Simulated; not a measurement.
Runs of the program on N. The structure is cubic, space group P2_13 (No. 198). The conventional cell has a = 5.815 Å, b = 5.815 Å, c = 5.815 Å, α = 90.00°, β = 90.00°, γ = 90.00°. Around N (site symmetry 3) lie 1 N at 1.11 Å. Around N (site symmetry 3) lie 1 N at 1.11 Å.

| task | level | cell | cutoff (eV) | points for each segment of the path | gap on the mesh (eV) | pressure (GPa) | relaxed volume (Å³/atom) | largest force (eV/Å) |
| --- | --- | --- | --- | --- | --- | --- | --- | --- |
| relaxation of cell and atoms | PBE | relaxed | 420 | - | (b) | 0.0 | 28.48 | 0.01 |
| band structure | PBEsol | as given | 420 | 10 | 7.44 | -0.8 | - | 0.84 |
| relaxation of cell and atoms | LDA | relaxed | 420 | - | (a) | 0.0 | 17.84 | - |
| band structure | r2SCAN | as given | 500 | 10 | 8.16 | -2.2 | - | 1.81 |
| band structure | LDA | as given | 420 | 10 | (c) | -2.5 | - | 1.69 |

Alike in all rows: potentials or basis built-in PAW; no spin polarisation; k mesh 5 × 5 × 5; smearing fermi-dirac 0.05 eV.

Fill in the values left out.

(a) 6.88; (b) 7.67; (c) 7.31.

Caveats: the PAW data sets come from PBE, with cores solved anew for the run's functional, which leaves a small shift of forces and pressure (some runs); the volume moved by over 15 % (some runs); odd divisions of the mesh miss points on the zone boundary, where band edges often lie, so the gap on the mesh can be too wide (some runs); the plane-wave basis is chosen anew once the cell has moved, so the energies of steps on either side of that aren't comparable (some runs); forces of over 1 eV/Å show positions far from the minimum, so gaps and moduli don't describe the material at rest (some runs).

A k mesh can miss the band edges.

Wall times with 8 atoms in the input: LDA band structure, 17 s; PBEsol band structure, 17 s; r2SCAN band structure, 22 s; PBE cell relaxation, 32 s; LDA cell relaxation, 36 s. They ran on 4 threads of Intel Xeon at 2.5 GHz (Skylake/Cascade Lake). Launch command: `dft run input.yaml --threads 4 --pin off --max-ram 11264MiB --backend cpu --events-out ev --progress --plain --runs-dir out`. This isn't a like-for-like benchmark. The hosts were shared, and the program was a development build.
